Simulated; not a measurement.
Runs of the program on KF (Carobbiite). The structure is cubic, space group Fm-3m (No. 225). Conventional cell: a = 5.344 Å, b = 5.344 Å, c = 5.344 Å, α = 90.00°, β = 90.00°, γ = 90.00°. K (site symmetry m-3m) is surrounded by 6 F at 2.67 Å. F (site symmetry m-3m) is surrounded by 6 K at 2.67 Å.

| task | level | cutoff (eV) | basis error allowed | gap on the mesh (eV) | pressure (GPa) |
| --- | --- | --- | --- | --- | --- |
| single point | PBEsol | 203 | 0.001 eV/atom | 6.04 | -0.7 |
| band structure | r2SCAN | 204 | 0.001 eV/atom | (a) | -0.5 |
| band structure | LDA | 202 | 0.001 eV/atom | 5.80 | -3.5 |
| band structure | PBEsol | 203 | 0.001 eV/atom | 6.04 | -0.7 |

Alike in all rows: potentials or basis all-electron LAPW, scalar-relativistic; no spin polarisation; cell as given; k mesh 9 × 9 × 9; smearing fermi-dirac 0.05 eV.

Estimate the missing entries.

(a) 6.83.

Caveats: an odd mesh through Γ misses points on the zone boundary, where band edges often lie (some runs).

Time and hardware: 4 timed runs behind this (inputs of 2 atoms) took 6 to 11 s of wall time each, on one thread of Arm Neoverse V1. The hosts were shared with other jobs. The program was a development build.
